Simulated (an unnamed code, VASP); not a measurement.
# Ni: VASP beside the unnamed code

```xyz
1
Lattice="0.0000 1.7679 1.7679 1.7679 0.0000 1.7679 1.7679 1.7679 0.0000" Properties=species:S:1:pos:R:3 pbc="T T T"
Ni    0.0000    0.0000    0.0000
```

Alike in both runs: task single point; functional r2SCAN; k mesh 14 × 14 × 14; occupations fermi-dirac, width 0.05 eV; no spin polarisation.

|  | VASP | unnamed code |
| --- | --- | --- |
| version | VASP 6.6.1 | unnamed code |
| potentials or method | VASP PAW PBE potentials, release 64 (Ni) | PAW, plane waves, scalar-relativistic |
| plane-wave cutoff (eV) | 520 | 500 |
| valence electrons in the cell | 10 | 18 |

|  | VASP | unnamed code | unnamed code less VASP |
| --- | --- | --- | --- |
| pressure (GPa) | -11.6 | -12.2 | -0.66 |

The two sets of potentials don't hold the same shells in valence.

Caveats: the PAW data sets were made with another functional, which shifts forces and pressure a little (VASP); the run has no spin polarisation. Spin polarisation is off, so any magnetic state and its effect on volume and gap are missing.

Time and hardware:

|  | VASP | unnamed code |
| --- | --- | --- |
| wall time | not given | 1.7 s |
| run on | 1 core | 2 threads |
| processor | AMD EPYC 7R13 (Zen 3) | Arm Neoverse V1 |
| launch command | `mpirun -np 1 vasp_std > vasp.out` | `dft run input.yaml --threads 2 --pin off --max-ram 5120MiB --backend cpu --events-out ev --progress --plain --runs-dir out` |

Each run was timed once on a host shared with other jobs, which can slow it. A time includes anything else that the run computed. The unnamed code was a development build. These times show the scale of the cost.
